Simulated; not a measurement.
## A plane-wave run on CaGaN

input.yaml

```yaml
crystal:
  lattice:
    - [3.541322, 0.0, 0.0]
    - [0.0, 3.541322, 0.0]
    - [0.0, 0.0, 7.497286]
  atoms:
    - { symbol: Ga, position: [0.0, 0.5, 0.0839] }
    - { symbol: Ga, position: [0.5, 0.0, 0.9161] }
    - { symbol: Ca, position: [0.0, 0.5, 0.6503] }
    - { symbol: Ca, position: [0.5, 0.0, 0.3497] }
    - { symbol: "N", position: [0.0, 0.5, 0.33] }
    - { symbol: "N", position: [0.5, 0.0, 0.67] }
  symmetry: { tolerance: 0.0003 }
kpoints:
  mp_grid: { grid: [7, 7, 4], shift: [0, 0, 0] }
  band_path:
    path:
      - [0.0, 0.0, 0.0]
      - [0.0, 0.5, 0.0]
      - [0.5, 0.5, 0.0]
      - [0.0, 0.0, 0.0]
      - [0.0, 0.0, 0.5]
      - [0.0, 0.5, 0.5]
      - [0.5, 0.5, 0.5]
      - [0.0, 0.0, 0.5]
      - [0.0, 0.5, 0.0]
      - [0.0, 0.5, 0.5]
      - [0.5, 0.5, 0.0]
    npoints: 6
magnetization:
  spin_polarized: false
scf:
  occupations: { method: gaussian, width: 0.0125 }
  lower_state_search: "off"
  max_iter: 200
hamiltonian:
  pseudopotentials: { kind: paw }
  xc: pbe
basis:
  ecutwfc: 420
  fft_grid_basis: typed
output:
  forces: true
  stress: true
  eigenvalues: true
  bader: true
  populations: true
  elf: true
  write_potential: true
  volumetric_format: npy
  dos:
    e_range: [-12, 8]
    de: 0.05
    projected: { site_lists: { Ca: [Ca], Ga: [Ga], "N": ["N"] } }
checkpoint:
  read: saved_state
```

The saved state is an earlier solution for the same cell, perhaps on another mesh. 

Parts of the output:

```
Free energy (F): -11972.0078 eV
Harris-Foulkes:  -11972.0078 eV  (|F-HF|=2.72e-8)
Internal energy: -11972.0075 eV  (E = F + TS)
E sigma→0 (E₀):  -11972.0076 eV
Entropy (-TS):   -0.0003 eV (-0.049 meV/atom)
Fermi energy:    9.5177 eV
--- Per-component energies (eV) ---
  E_band       = -263.8624
  E_kinetic    = 1051.0624
  E_local      = -5425.4142  (includes V_loc(G=0)·N_el)
  E_nonlocal   = 1065.6626
  E_hartree    = 2321.7664
  E_xc         = -536.5169
  E_vxc        = -615.8857  (∫ρ·V_xc dr)
  E_paw        = -5944.7301  (= ΣΔE_a)
  E_vpaw       = -982.8214  (= ΣTr[D̂ρ^β])
  E_aug_tail   =  0.0000  (compensation charges beyond the density's cutoff)
  E_ewald      = -4503.8376
  E_smearing   = -0.0003  (= −TS)
--- Forces (eV/Å), atoms counted from 1 ---
  atom   1  Ga     0.0000     0.0000    -0.2291
  atom   2  Ga     0.0000     0.0000     0.2291
  atom   3  Ca     0.0000     0.0000    -0.1149
  atom   4  Ca     0.0000     0.0000     0.1149
  atom   5  N      0.0000     0.0000     0.1035
  atom   6  N      0.0000     0.0000    -0.1035
--- Stress (GPa, compression-positive) ---
        2.7146       0.0000       0.0000
        0.0000       2.7146       0.0000
        0.0000       0.0000       3.8567
  P = ⅓ Tr σ = 3.0953 GPa (30.953 kbar)
--- Löwdin populations: 6 sites ---
  site symbol       q [e]
     0     Ga     13.1002
     1     Ga     13.1002
     2     Ca      8.3122
     3     Ca      8.3122
     4      N      6.2672
     5      N      6.2672
  spilling = 0.0114 (of n_electrons = 56.0000)
--- Bader charges: 6 sites ---
  site symbol  charge [e]  shift [e]
     0     Ga      0.2765     0.0048
     1     Ga      0.2766     0.0048
     2     Ca      1.4118     0.0003
     3     Ca      1.4118     0.0003
     4      N     -1.6883     0.0045
     5      N     -1.6883     0.0045
```

Absolute energies hang on the potentials; compare differences alone.

Origin: a database entry at a rescaled volume.

The run behind this (6 atoms in its input) took 55 s of wall time on one thread (processor not recorded). The program was a development build.
